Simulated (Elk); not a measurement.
Crystal: HgS.

```
Hg S
1.0
     4.14500    0.00000    0.00000
    -2.07250    3.58968    0.00000
     0.00000    0.00000    9.49600
Hg S
3 3
Cartesian
  0.5807 1.0058 0.0000
  -1.4918 2.5838 3.1653
  2.9836 0.0000 6.3307
  1.0593 1.8347 4.7480
  -1.0132 1.7550 7.9133
  2.0265 0.0000 1.5827
```

Measurements of this composition are mostly on another form, of space group No. 152.

Base run:

| Property | Result |
| --- | --- |
| Program | Elk 11.2.3 (patched build) |
| Functional | TB-mBJ |
| Potentials or basis | APW+lo |
| rgkmax | 8 |
| k mesh | 8 × 8 × 3 |
| Occupations | fermi-dirac, width 0.05 eV |
| Spin | no spin polarisation |

Its results: band gap on the k mesh 2.12 eV, indirect (least direct gap 2.18 eV).

The run is repeated on the same cell with these changes: functional from TB-mBJ to LDA. What comes out?

Band gap on the k mesh 1.28 eV, indirect (least direct gap 1.31 eV).

Caveats: spin-orbit coupling is left out, which moves the levels of the heavy elements; some core charge leaks from the spheres; this is a model potential without an energy functional, so only levels have meaning (some runs).

Wall times with 6 atoms in the input: LDA band structure, 3.3 min; TB-mBJ band structure, 14 min. They ran on 8 threads of Arm Neoverse V1. Launch command: `OMP_NUM_THREADS=8 elk`. The times give a sense of scale, and aren't a controlled comparison. The hosts were shared with other jobs.
